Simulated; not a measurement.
Crystal: TlI.

```xyz
2
Lattice="4.1980 0.0000 0.0000 0.0000 4.1980 0.0000 0.0000 0.0000 4.1980" Properties=species:S:1:pos:R:3 pbc="T T T"
Tl    0.0000    0.0000    0.0000
I     2.0990    2.0990    2.0990
```

Base run:

- Program: an electronic-structure code
- Functional: PBEsol
- Potentials or basis: all-electron LAPW, inner shells corrected to Dirac's equation
- Cutoff: 128 eV
- Density cutoff: 510 eV
- Basis error allowed: 0.001 eV/atom
- k mesh: 6 × 6 × 6
- Occupations: fermi-dirac, width 0.05 eV
- Spin: no spin polarisation

Its results: pressure -0.9 GPa.

After a change of settings the same cell gave: pressure 0.0 GPa. Which change was it?
A. potentials or basis from all-electron LAPW, inner shells corrected to Dirac's equation to all-electron PAW datasets made for the crystal
B. potentials or basis from all-electron LAPW, inner shells corrected to Dirac's equation to all-electron LAPW, scalar-relativistic
C. functional from PBEsol to LDA; potentials or basis from all-electron LAPW, inner shells corrected to Dirac's equation to all-electron LAPW, scalar-relativistic
D. potentials or basis from all-electron LAPW, inner shells corrected to Dirac's equation to all-electron LAPW, non-relativistic

D.

Caveats: relativity is left out, which matters for the heavier elements (some runs).

Not every run made on this cell is shown here.

Wall-clock times with 2 atoms in the input: PBEsol single point, 4.6 s on 2 threads; PBEsol band structure (5 runs), 6.2 to 12 s each on one thread; LDA band structure, 15 s on one thread. They ran on various Arm Neoverse and Intel Xeon processors. The times give a sense of scale, and aren't a controlled comparison. The hosts were shared with other jobs. The program was a development build.
